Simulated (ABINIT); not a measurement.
ScGa3:

```xyz
4
Lattice="4.0950 0.0000 0.0000 0.0000 4.0950 0.0000 0.0000 0.0000 4.0950" Properties=species:S:1:pos:R:3 pbc="T T T"
Ga    2.0475    2.0475    0.0000
Ga    2.0475    0.0000    2.0475
Ga    0.0000    2.0475    2.0475
Sc    0.0000    0.0000    0.0000
```

Base run:

| Quantity | Value |
| --- | --- |
| Program | ABINIT 10.8.3 (patched build) |
| Functional | RPBE |
| Potentials or basis | JTH PAW PBE v2.0 |
| Cutoff | 463 eV |
| k mesh | 7 × 7 × 7 |
| Occupations | fermi-dirac, width 0.05 eV |
| Spin | no spin polarisation |

Its results: band gap on the k mesh none (metal or under the smearing width); pressure 3.6 GPa.

Task: The run is repeated on the same cell with these changes: functional from RPBE to PW91. What comes out?

Result: Band gap on the k mesh none (metal or under the smearing width); pressure 1.2 GPa.

PW91 binds more tightly than RPBE, so the same cell stands under less pressure.

Caveats: the PAW data sets were made with another functional, which shifts forces and pressure a little.

Wall-clock times with 4 atoms in the input: RPBE band structure, 87 s; PW91 band structure, 1.9 min. They ran on one thread of Arm Neoverse V2. Launch command: `abinit run.abi > log 2>&1`. The times give a sense of scale, and aren't a controlled comparison. The hosts were shared with other jobs.
